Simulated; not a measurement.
MnNi3: equation of state with LDA

Crystal: MnNi3.

```xyz
4
Lattice="3.5930 0.0000 0.0000 0.0000 3.5930 0.0000 0.0000 0.0000 3.5930" Properties=species:S:1:pos:R:3 pbc="T T T"
Ni    1.7965    1.7965    0.0000
Ni    1.7965    0.0000    1.7965
Ni    0.0000    1.7965    1.7965
Mn    0.0000    0.0000    0.0000
```

| Quantity | Value |
| --- | --- |
| Program | unnamed code |
| Task | equation of state |
| Functional | LDA |
| Potentials or basis | built-in PAW |
| Cutoff | 420 eV |
| Density cutoff | 1680 eV |
| k mesh | 7 × 7 × 7 |
| Occupations | fermi-dirac, width 0.05 eV |
| Spin | collinear spin, ferromagnetic start |
| Starting moments | [1.0, 1.0, 1.0, 4.0] μB |

```yaml
Equilibrium_volume: "10.33 Å³/atom (rough: see the caveat)"
Bulk_modulus: 241 GPa (rough)
```

Energy against volume, from the lowest point:
```csv
volume (Å³/atom),energy (meV/atom)
10.900,0.00
11.132,18.94
11.364,42.71
11.596,70.65
11.828,102.21
12.060,136.89
12.292,174.26
```

All runs of the series together: 47 s on 2 threads of Arm Neoverse V1, with other jobs on the host.

Caveat: the minimum lies near or beyond the end of the volumes run.
